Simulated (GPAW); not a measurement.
The system is Al3Cu.

```
CELL_PARAMETERS angstrom
2.77841 0.00000 0.00000
0.00000 2.77841 0.00000
0.00000 0.00000 7.51340
ATOMIC_POSITIONS crystal
Cu 0.00000 0.00000 0.00000
Al 0.50000 0.50000 0.77388
Al 0.50000 0.50000 0.22612
Al 0.00000 0.00000 0.50000
```

The cell comes from a database or a generator and needn't be the stable form of this composition.

```yaml
Program: GPAW 26.7.0
Task: relaxation of cell and atoms
Functional: PBEsol
Dispersion: D3
Potentials_or_basis: PAW data sets generated in the run's folder for this functional
Cutoff: 600 eV
Basis: pw
k_mesh: 8 × 8 × 3
Occupations: fermi-dirac, width 0.05 eV
Spin: no spin polarisation
```

At the start: pressure -1.2 GPa; volume 14.50 Å³/atom.

Question: Where does the relaxation end?

Answer: Over 9 steps the energy falls by 2.4 meV/atom and the volume is 14.37 Å³/atom (-0.9 %); space group P4/mmm (No. 123, to 0.05 Å).

Step by step:
```
step  energy change (eV)  largest force (eV/Å)  pressure (GPa)  volume (Å³)
   1              0.0000                0.1352           -1.24        58.00
   2             -0.0012                0.1229           -1.10        57.93
   3             -0.0069                0.0159            0.30        57.28
   4             -0.0070                0.0055            0.19        57.33
   5             -0.0073                0.0058            0.02        57.41
   6             -0.0084                0.0245           -0.33        57.60
   7             -0.0091                0.0234           -0.41        57.65
   8             -0.0095                0.0031           -0.21        57.56
   9             -0.0096                0.0095           -0.06        57.49
```

Final structure:
```cif
data_structure
_symmetry_space_group_name_H-M 'P 1'
_symmetry_Int_Tables_number 1
_cell_length_a 2.7839
_cell_length_b 2.7839
_cell_length_c 7.4172
_cell_angle_alpha 90.000
_cell_angle_beta 90.000
_cell_angle_gamma 90.000
_cell_volume 57.49
loop_
_atom_site_label
_atom_site_type_symbol
_atom_site_fract_x
_atom_site_fract_y
_atom_site_fract_z
_atom_site_occupancy
Cu1 Cu 0.00000 0.00000 0.00000 1
Al1 Al 0.50000 0.50000 0.77654 1
Al2 Al 0.50000 0.50000 0.22346 1
Al3 Al 0.00000 0.00000 0.50000 1
```

Caveat: with this Cu data set, volumes or pressures lay over 1.5 % or 2 GPa off other programs in two to four cells of ten; the real-space grid changes only in steps as the cell moves; pairwise dispersion overbinds metals, which lowers pressure and volume.

Run time: the PBEsol+D3 cell relaxation behind this (4 atoms in its input) needed 2.3 min (wall time) on one thread of Arm Neoverse V2. The host was shared, so the time is rough.
